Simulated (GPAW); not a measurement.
The system is MgSe.

```
Se Mg
1.0
     0.00000    2.96893    2.96893
     2.96893    0.00000    2.96893
     2.96893    2.96893    0.00000
Se Mg
1 1
Direct
  0.75000 0.75000 0.75000
  0.00000 0.00000 0.00000
```

The cell comes from a database or a generator and needn't be the stable form of this composition.

Base run:

- Program: GPAW 26.7.0
- Functional: PBEsol
- Potentials or basis: PAW data sets generated in the run's folder for this functional
- Cutoff: 800 eV
- Basis: pw
- k mesh: 8 × 8 × 8
- Occupations: fermi-dirac, width 0.05 eV
- Spin: no spin polarisation

Its results: band gap on the k mesh 2.53 eV, direct; pressure 0.0 GPa.

After a change of settings the same cell gave: band gap on the k mesh 3.36 eV, direct; pressure 0.3 GPa. Which change was it?
A. cutoff from 800 eV to 650 eV; k mesh from 8 × 8 × 8 to 6 × 6 × 6
B. functional from PBEsol to LDA; potentials or basis from PAW data sets generated in the run's folder for this functional to the program's PAW data sets (release 1.2.1) made for this functional
C. functional from PBEsol to r2SCAN; potentials or basis from PAW data sets generated in the run's folder for this functional to GPAW PAW data sets (gpaw-data 1.2.1)

C.

Caveats: the PAW data sets were made with another functional, which shifts forces and pressure a little (some runs).

Not every run made on this cell is shown here.

Wall-clock times with 2 atoms in the input: PBEsol single point, 10 s; LDA band structure, 62 s; PBEsol band structure, 65 s; r2SCAN band structure, 3.5 min. They ran on one thread of Arm Neoverse V1 or Intel Xeon Platinum 8488C (Sapphire Rapids). The times give a sense of scale, and aren't a controlled comparison. The hosts were shared with other jobs.
